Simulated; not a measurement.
Molecular dynamics on a 2×2×1 supercell (24 atoms) of CaC2 (C2/c), relaxed with r2SCAN. Forces come from PBE: a Langevin thermostat at fixed volume, 200 K, steps of 2 fs. Spin polarisation is off, nuclei are classical, and the run is far too short for thermal averages.

```yaml
crystal:
  lattice:
    - [6.5933377818, -4.1679283704, 0.0405482014]
    - [6.5933377818, 4.1679283704, 0.0405482014]
    - [-2.1537100132, 0.0, 7.0064745845]
  atoms:
    - { symbol: Ca, position: [0.0886053221, 0.4113946779, 0.75] }
    - { symbol: Ca, position: [0.4113946779, 0.0886053221, 0.25] }
    - { symbol: C, position: [0.2114349678, 0.0712202884, 0.5592488037] }
    - { symbol: C, position: [0.4287797116, 0.2885650322, 0.9407511963] }
    - { symbol: C, position: [0.0712202884, 0.2114349678, 0.0592488037] }
    - { symbol: C, position: [0.2885650322, 0.4287797116, 0.4407511963] }
    - { symbol: Ca, position: [0.0886053221, 0.9113946779, 0.75] }
    - { symbol: Ca, position: [0.4113946779, 0.5886053221, 0.25] }
    - { symbol: C, position: [0.2114349678, 0.5712202884, 0.5592488037] }
    - { symbol: C, position: [0.4287797116, 0.7885650322, 0.9407511963] }
    - { symbol: C, position: [0.0712202884, 0.7114349678, 0.0592488037] }
    - { symbol: C, position: [0.2885650322, 0.9287797116, 0.4407511963] }
    - { symbol: Ca, position: [0.5886053221, 0.4113946779, 0.75] }
    - { symbol: Ca, position: [0.9113946779, 0.0886053221, 0.25] }
    - { symbol: C, position: [0.7114349678, 0.0712202884, 0.5592488037] }
    - { symbol: C, position: [0.9287797116, 0.2885650322, 0.9407511963] }
    - { symbol: C, position: [0.5712202884, 0.2114349678, 0.0592488037] }
    - { symbol: C, position: [0.7885650322, 0.4287797116, 0.4407511963] }
    - { symbol: Ca, position: [0.5886053221, 0.9113946779, 0.75] }
    - { symbol: Ca, position: [0.9113946779, 0.5886053221, 0.25] }
    - { symbol: C, position: [0.7114349678, 0.5712202884, 0.5592488037] }
    - { symbol: C, position: [0.9287797116, 0.7885650322, 0.9407511963] }
    - { symbol: C, position: [0.5712202884, 0.7114349678, 0.0592488037] }
    - { symbol: C, position: [0.7885650322, 0.9287797116, 0.4407511963] }
kpoints:
  mp_grid: { grid: [2, 2, 2] }
hamiltonian:
  xc: pbe
scf:
  occupations: { method: fermi_dirac, width: 0.02 }
md:
  ensemble: nvt_langevin
  temperature: 200
  timestep: 2.0
  n_steps: 40
  initial_velocities: maxwell_boltzmann
  seed: 2007
```

Command: `dft run input.yaml --threads 4 --pin off --max-ram 4608MiB --backend cpu --events-out ev --progress --plain --runs-dir out`. Wall time 4.2 min on 4 threads of Arm Neoverse N1, on a shared host; peak host memory 1.3 GiB.

Q: How do temperature and energy develop?

A: The temperature starts at 192 K, is lowest at step 16 (90 K, 32 fs) and ends at 127 K. The thermostat hasn't had time to restore it. The atoms start on their lattice sites with kinetic energy alone, so much of it first passes into potential energy. By the last step the atoms have moved 0.12 Å in the root mean square, the drift of the whole cell taken out, 0.22 Å at most.
```
step  t (fs)  T (K)  free energy F from step 0 (meV/atom)  kinetic energy (meV/atom)  largest force (eV/Å)
   0       0    192                                   0.0                       24.8                  0.63
   1       2    173                                   1.7                       22.4                  1.94
   2       4    155                                   2.3                       20.0                  2.30
   3       6    164                                   1.5                       21.2                  1.40
   4       8    164                                   2.3                       21.2                  1.02
   5      10    148                                   4.8                       19.1                  1.62
   6      12    126                                   7.0                       16.3                  2.20
   7      14    126                                   7.7                       16.3                  1.99
   8      16    116                                   8.0                       15.0                  1.17
   9      18    100                                   9.5                       12.9                  1.08
  10      20     99                                  11.8                       12.8                  2.31
  11      22    102                                  13.0                       13.2                  2.48
  12      24     98                                  13.2                       12.7                  1.36
  13      26     99                                  14.5                       12.8                  1.48
  14      28     92                                  15.9                       11.9                  1.84
  15      30     93                                  16.3                       12.1                  2.16
  16      32     90                                  16.0                       11.6                  1.59
  17      34     94                                  16.0                       12.2                  1.16
  18      36     97                                  16.5                       12.5                  1.57
  19      38     99                                  16.8                       12.8                  1.73
  20      40    106                                  16.2                       13.7                  1.33
  21      42    119                                  15.4                       15.4                  1.29
  22      44    131                                  15.2                       16.9                  1.06
  23      46    123                                  15.1                       16.0                  1.38
  24      48    124                                  14.7                       16.0                  1.30
  25      50    130                                  14.2                       16.8                  1.57
  26      52    130                                  13.9                       16.8                  1.42
  27      54    136                                  14.3                       17.5                  1.26
  28      56    133                                  14.9                       17.2                  1.53
  29      58    129                                  14.9                       16.6                  1.59
  30      60    119                                  15.0                       15.4                  1.89
  31      62    121                                  15.0                       15.6                  1.41
  32      64    123                                  15.2                       15.8                  1.38
  33      66    119                                  15.7                       15.4                  1.70
  34      68    109                                  16.0                       14.0                  2.21
  35      70    112                                  15.9                       14.5                  1.47
  36      72    123                                  15.6                       15.9                  1.41
  37      74    125                                  16.4                       16.1                  1.95
  38      76    115                                  17.3                       14.9                  2.51
  39      78    112                                  16.9                       14.5                  2.06
  40      80    127                                  16.0                       16.4                  1.25
```

Positions (Å) and forces (eV/Å) at step 40:
```
Ca   1.736   1.261   5.207     0.013   0.339   0.242
Ca   2.886  -1.338   1.862    -0.435  -0.010  -0.244
C    0.723  -0.609   3.984    -0.411  -0.360  -0.485
C    2.747  -0.643   6.595     0.154  -0.305   0.503
C    1.753   0.588   0.603     0.116   0.128  -0.536
C    3.950   0.564   3.111    -0.236   0.479   0.491
Ca   4.828   3.457   5.413     0.665  -0.079  -0.241
Ca   6.063   0.721   1.808     0.420   0.304  -0.214
C    3.962   1.553   3.897     0.116  -0.411  -0.109
C    6.026   1.586   6.757    -0.094  -0.366   0.041
C    5.072   2.675   0.328    -0.231   0.681  -0.382
C    7.140   2.654   3.161    -0.060   0.267   0.234
Ca   5.084  -0.836   5.382    -0.148   0.269  -0.136
Ca   6.115  -3.333   1.875    -0.010  -0.597  -0.011
C    4.006  -2.684   4.009     0.001  -0.050   0.076
C    6.074  -2.716   6.739     0.053  -0.453  -0.039
C    5.131  -1.519   0.472    -0.223   0.617  -0.452
C    7.220  -1.472   3.062    -0.024   0.413   0.627
Ca   8.243   1.444   5.369    -0.106  -0.327  -0.223
Ca   9.401  -1.322   1.679     0.248  -0.002   0.486
C    7.229  -0.604   3.979     0.109  -0.147  -0.217
C    9.211  -0.505   6.632     0.273  -0.899   0.818
C    8.361   0.518   0.400    -0.167   0.701  -0.189
C   10.397   0.651   3.130    -0.025  -0.193  -0.039
```
